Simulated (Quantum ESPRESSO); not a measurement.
## ScF3 in Quantum ESPRESSO: the effect of Hubbard term

The system is ScF3.

```
Sc F
1.0
     4.01245    0.00000    0.00000
     0.00000    4.01245    0.00000
     0.00000    0.00000    4.01245
Sc F
1 3
Direct
  0.00000 0.00000 0.00000
  0.00000 0.00000 0.50000
  0.00000 0.50000 0.00000
  0.50000 0.00000 0.00000
```

Alike in all runs:

* Program: Quantum ESPRESSO 7.5
* Task: Hubbard U by linear response
* Functional: LDA
* Potentials or basis: GBRV 1.5 LDA
* Cutoff: 612 eV
* Density cutoff: 4898 eV
* k mesh: 4 × 4 × 4
* Occupations: fermi-dirac, width 0.05 eV
* Spin: no spin polarisation
* Start of the occupations: default
* Hubbard projectors: ortho-atomic
* Form of the LDA correlation: PZ81
* Mixing beta: 0.3
* Most SCF iterations: 120
* SCF threshold: 8e-10 Ry
* q mesh: 2 × 2 × 2

```tsv
Hubbard term	gap on the mesh (eV)	pressure (GPa)
Sc d U = 0.0001 eV	6.21	-3.0
Sc d U = 2.0 eV	6.66	-1.4
Sc d U = 4.0 eV	7.15	0.3
Sc d U = 6.0 eV	7.33	2.2
Sc d U = 8.0 eV	?	?
```

Question: What does the run with Hubbard term Sc d U = 8.0 eV give?

Answer: gap on the mesh 7.24 eV; pressure 4.0 GPa.

Worked out: A parabola through the other rows of the gap on the mesh, of slope 0.0237 eV per eV there, extrapolates to 7.46 eV, against the run's 7.24. A straight line through the other rows of the pressure, of slope 0.865 GPa per eV, extrapolates to 3.9 GPa, against the run's 4.0.

A k mesh can miss the band edges.

Cost: 5 timed runs behind this (inputs of 4 atoms) took 2 to 2.2 min of wall time each (median 2 min), on 4 MPI ranks of Intel Xeon at 2.5 GHz (Skylake/Cascade Lake). The hosts were shared, so the times are rough.
